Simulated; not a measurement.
A series in volume scale on LaSe

Periodic Kohn-Sham DFT of a crystal at fixed atoms, scaled to volume_scale times the given cell; pressure positive in compression, energy less spherical unpolarised free atoms, largest_vzz the field gradient of largest size among the nuclei. The results are calculated, by an electronic-structure code.

The cell before it is scaled or strained (space group Fm-3m, No. 225):
```
CELL_PARAMETERS angstrom
0.00000 3.02400 3.02400
3.02400 0.00000 3.02400
3.02400 3.02400 0.00000
ATOMIC_POSITIONS crystal
La 0.00000 0.00000 0.00000
Se 0.50000 0.50000 0.50000
```

Settings of every row: method all-electron LAPW; functional PBE; relativity scalar; k mesh 7x7x7; filling fermi-dirac; smearing width 0.02 eV; basis error target 0.25 meV/atom; nucleus gaussian.

Atom start moment: 0 on all atoms.

Limits: no spin-orbit coupling on heavy atoms.

```
row  volume scale  V (Å³/atom)  energy less free atoms (eV/atom)  pressure (GPa)
  1          0.95       26.271                           -6.1142           6.656
  2         0.975       26.962                           -6.1376           4.261
  3             1       27.653                           -6.1514            2.17
  4         1.025       28.345                                 ?               ?
  5          1.05       29.036                           -6.1547          -1.253
```

Question: what energy less free atoms and pressure should row 4 give?

Worked fit of energy less free atoms. Take u = (V_r/V)^(2/3) − 1 with V_r = 27.307 Å³ an atom, which is twice the finite (Eulerian) strain; such expansions in the strain, on which the Birch-Murnaghan equation of state is built, carry the rest volume and the bulk modulus. The shown rows have u = 0.02612, 0.00851, -0.00836, -0.0401. Least squares give energy less free atoms = −6.14561 + 0.8174 × u + 14.732 × u² eV/atom; a straight line predicts inner rows, each left out in turn, worse (root mean square 0.01 against 3.1e-05 eV/atom). All shown rows lie on it to the printed digit. Its lowest point lies at u = -0.0277, or V = 28.48 Å³ an atom, and the curvature there gives the bulk modulus at fixed shape and fractions, B = (4/9)(1 + u)² E″(u)/V = 69.6 GPa. The withheld row has u = -0.02456, so the fit gives −6.14561 + 0.8174 × (-0.02456) + 14.732 × (-0.02456)² = -6.1568 eV/atom.

The calculation gave -6.1567 eV/atom. The fit lies 0.0001 eV/atom (0.24 % of the column's range) below it, one unit of the last digit.

Worked fit of pressure. Take u = (V_r/V)^(2/3) − 1 with V_r = 27.307 Å³ an atom, which is twice the finite (Eulerian) strain; such expansions in the strain, on which the Birch-Murnaghan equation of state is built, carry the rest volume and the bulk modulus. The shown rows have u = 0.02612, 0.00851, -0.00836, -0.0401. Least squares give pressure = 3.1824 + 124.137 × u + 337.56 × u² GPa; a straight line predicts inner rows, each left out in turn, worse (root mean square 0.23 against 0.0046 GPa). The rows lie off it by 0.001, -0.002, 0.002, 0.000. The pressure vanishes at u = -0.0277, or V = 28.48 Å³ an atom, and there the bulk modulus at fixed shape and fractions is B = −V dP/dV = (2/3)(1 + u) dP/du = 68.3 GPa. The withheld row has u = -0.02456, so the fit gives 3.1824 + 124.137 × (-0.02456) + 337.56 × (-0.02456)² = 0.337 GPa.

The calculation gave 0.343 GPa. The fit lies 0.006 GPa (1.7 % of the value, 0.076 % of the column's range) below it; its largest miss of a shown row is 0.002 GPa.

Cost: 5 timed runs behind this (inputs of 2 atoms) took 19 to 47 s of wall time each (median 20 s), on one thread (processor not recorded). Launch command: `dft run input.yaml --threads 1 --pin off --max-ram 2048MiB --backend cpu --events-out ev --progress --plain --runs-dir out`. The program was a development build.
